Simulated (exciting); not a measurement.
EuS: single point with PBE

**Measured values to compare with.**

“Crystal-field mediated electronic transitions of EuS up to 35 GPa”, 2022, pmc:8786971 reports, for a powder of EuS at 300 K: band gap 1.72 eV (optical).

The system is EuS.

```
Eu S
1.0
     0.00000    2.97850    2.97850
     2.97850    0.00000    2.97850
     2.97850    2.97850    0.00000
Eu S
1 1
Direct
  0.00000 0.00000 0.00000
  0.50000 0.50000 0.50000
```

| Item | Value |
| --- | --- |
| Program | exciting (release sodium) |
| Task | single point |
| Functional | PBE |
| Potentials or basis | all-electron LAPW+lo, shipped species files, valence relativity iora* |
| rgkmax | 7.8 |
| k mesh | 8 × 8 × 8 |
| Occupations | gaussian, width 0.011 eV |
| Spin | collinear spin, ferromagnetic start |
| outputlevel | normal |
| reducebf | 0.5 |
| gmaxvr (cutoff of density and potential) | 14 1/bohr |
| lmaxapw (and lmaxmat) | 10 |
| lmaxvr | 8 |
| nempty | 26 |
| Valence relativity | iora* |
| epsengy | 1e-05 Ha |
| epspot | 1e-05 Ha |
| maxscl | 90 |
| Muffin-tin radii | Eu 2.3, S 1.9 bohr |

```yaml
Band_gap_on_the_k_mesh: none (metal or under the smearing width)
Net_moment: 7.00 μB per cell
Site_moments: Eu +6.71; S -0.07 μB
All_electrons_inside_the_program's_atomic_spheres: Eu 60.11; S 13.57 (radii Eu 2.3, S 1.9 bohr)
```

Levels at points of the mesh, in eV from the Fermi level:
Spin up:
```csv
k point,band 13,band 14,band 15,band 16,band 17,band 18
"(0.00, 0.00, 0.00)",0.10,0.10,0.10,1.09,1.32,1.32
"(0.50, 0.00, 0.00)",-0.27,-0.23,-0.22,3.19,3.47,3.89
"(0.50, 0.50, 0.00)",-0.29,-0.25,-0.06,-0.06,3.31,3.50
```
Spin down:
```
           k point  band 6  band 7  band 8  band 9  band 10  band 11
(0.00, 0.00, 0.00)   -2.42   -2.42   -2.42    1.66     2.11     2.11
(0.50, 0.00, 0.00)   -4.92   -3.53   -3.53    3.01     4.06     4.06
(0.50, 0.50, 0.00)   -3.54   -2.76   -2.76    0.10     4.17     4.21
```

It took 5.9 min on 1 thread of Arm Neoverse V1 (shared host), peak memory 0.18 GiB.

Against the measured gap of EuS, 1.72 eV (optical; 300 K; powder; “Crystal-field mediated electronic transitions of EuS up to 35 GPa”, 2022, pmc:8786971), the calculated 0.00 eV is off by -1.72 eV. So large a miss can be the level of theory's own, or it may mean another phase, state or a wrong row. Spin-orbit coupling on Eu is left out. The value is that of PBE on a finite k mesh, which can miss the band edges, without temperature or zero-point motion. Semilocal functionals fall short of measured gaps as a rule. The run's magnetic order (collinear spin, ferromagnetic start) needn't be the measured crystal's.

Caveat: spin-orbit coupling is left out, which moves the levels of the heavy elements; a cell with one magnetic atom can't hold antiferromagnetic order, which such compounds often take; without U or exact exchange the f levels are misplaced, which can close gaps and shift moments and volumes. The state reached can hang on the start; a lower one may exist.
